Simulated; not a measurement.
These are results of an electronic-structure code, DFT PBE, scalar-relativistic, plane waves, PAW, not measurements. All cells share a 420 eV cutoff and Γ-centred k meshes spaced at most about 0.3 Å⁻¹ (about 0.25 or finer for metals, 2π included). Spin is collinear in cells that carry moments; the others ran without spin or lost their moments.

Each guess is relaxed in cell and atoms at zero pressure, on a coarse mesh first where it starts far from rest and then on a converged one. The steps can't lower the symmetry of the start, but it can rise. Energies are static (0 K, no zero-point motion).

Two unrelaxed guesses for TiTeSe:

A. (collinear spin from parallel moments)

Space group P-6m2 (No. 187). a = 4.903 Å, b = 4.903 Å, c = 4.404 Å, α = 90.00°, β = 90.00°, γ = 120.00°
| atom | site | symmetry | x | y | z |
| --- | --- | --- | --- | --- | --- |
| Ti | 1f | -6m2 | 0.6667 | 0.3333 | 0.5000 |
| Te | 1d | -6m2 | 0.3333 | 0.6667 | 0.5000 |
| Se | 1e | -6m2 | 0.6667 | 0.3333 | 0.0000 |

B. (collinear spin from parallel moments)

Space group P4/nmm:1 (No. 129). a = 3.941 Å, b = 3.941 Å, c = 8.849 Å, α = 90.00°, β = 90.00°, γ = 90.00°
```json
{"atom": "Ti", "site": "2c", "symmetry": "4mm", "x": "0.0000", "y": "0.5000", "z": "0.2440"}
{"atom": "Te", "site": "2c", "symmetry": "4mm", "x": "0.0000", "y": "0.5000", "z": "0.6230"}
{"atom": "Se", "site": "2a", "symmetry": "-4m2", "x": "0.0000", "y": "0.0000", "z": "0.0000"}
```

Task: Do they relax into the same structure? If not, which is lower?

Result: No. B ends lower, by 140 meV/atom. A: P-6m2 at 30.6 Å³/atom → P-6m2 at 31.4 Å³/atom; B: P4/nmm at 22.9 Å³/atom → P4/nmm at 21.9 Å³/atom. Counting Se or Te atoms around Ti (for each partner element, those within 1.25 times its shortest distance or 1.15 times the sum of covalent radii, where it is the nearest in units of that sum or under 1.3), the end of A has Ti 5 and the end of B has Ti 9. End of A. Conventional cell: a = 4.726 Å, c = 4.865 Å. Around Ti lie 2 Se at 2.43 Å and 3 Te at 2.73 Å; around Te lie 3 Ti at 2.73 Å; Se has 2 Ti at 2.43 Å. End of B. Conventional cell: a = 4.263 Å, c = 7.227 Å. Ti has 4 Se at 2.66 Å, 1 Te at 2.90 Å and 4 Te at 3.23 Å; around Te lie 1 Ti at 2.90 Å, 4 Ti at 3.23 Å, 4 Se at 3.47 Å and 4 Te at 3.48 Å; Se has 4 Ti at 2.66 Å, 4 Se at 3.01 Å and 4 Te at 3.47 Å.

Ends held by symmetry can be saddle points. Neither end is the lowest form computed: that has Te and Se ordered on cadmium iodide sites, space group P3m1 (No. 156), is reached from a Materials Project cell and lies 0.31 eV/atom below the better end. These runs have no spin–orbit coupling, which can matter for Te. The magnetic state reached may not be the lowest. Some types were kept out of the candidates beforehand, so the set may lack a known form.
